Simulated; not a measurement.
# Al$_{2}$InN$_{3}$: a fit and a missing row

Al$_{2}$InN$_{3}$, Cmc2_1, a = 9.834 Å, b = 5.655 Å, c = 5.249 Å. The structure is a Materials Project entry; whether it is the stable form wasn't checked. The program: PBE, PAW, 420 eV, Γ-centred 6×6×6 mesh on 12 atoms, Gaussian smearing 0.02 eV; no spin polarisation. Shape and atoms are relaxed at each volume; pressure is positive in compression.

| V (Å³/atom) | P (GPa) |
| --- | --- |
| 10.705 | 27.87 |
| 11.070 | 19.22 |
| 11.435 | 11.80 |
| 11.800 | 5.45 |
| 12.165 | 0.00 |
| 12.530 | ? |
| 12.894 | -8.67 |
| 13.381 | -13.11 |

Q: Take V0 = 12.165 Å³/atom, fit the third-order Birch–Murnaghan form to the other rows, and predict the missing pressure.

A: With the Eulerian strain f = ½[(V0/V)^(2/3) − 1] and y = P/[3f(1 + 2f)^(5/2)], the form is the line y = B0 + 1.5 B0 (B0′ − 4) f. Rows (f, y): 0.04449, 168.7; 0.03245, 168.7; 0.02106, 168.5; 0.01026, 168.3; -0.01903, 167.3; -0.03077, 166.5. Means f = 0.009743, y = 168.00; Σ(Δf)² = 0.004320, ΣΔfΔy = 0.1269; the slope is their ratio. y = 167.7 + 29.38 f GPa, so B0 = 167.7 GPa and B0′ = 4 + 2 × (29.38)/(3 × 167.7) = 4.12. At V = 12.530, f = -0.00976, y = 167.41 and P = -4.67 GPa. The run gave -4.66 GPa, so the fit is 0.01 GPa too low, within the rms miss on the fitted rows (0.02 GPa).

Wall times with 12 atoms in the input, where recorded: PBE cell relaxation, 65 s on 4 threads of Arm Neoverse V2; PBE fixed-volume relaxation (7 runs), 55 to 76 s each on 2 threads of Intel Xeon Platinum 8488C (Sapphire Rapids). Each time covers all that its run computed. The hosts were shared with other jobs. The program was a development build.
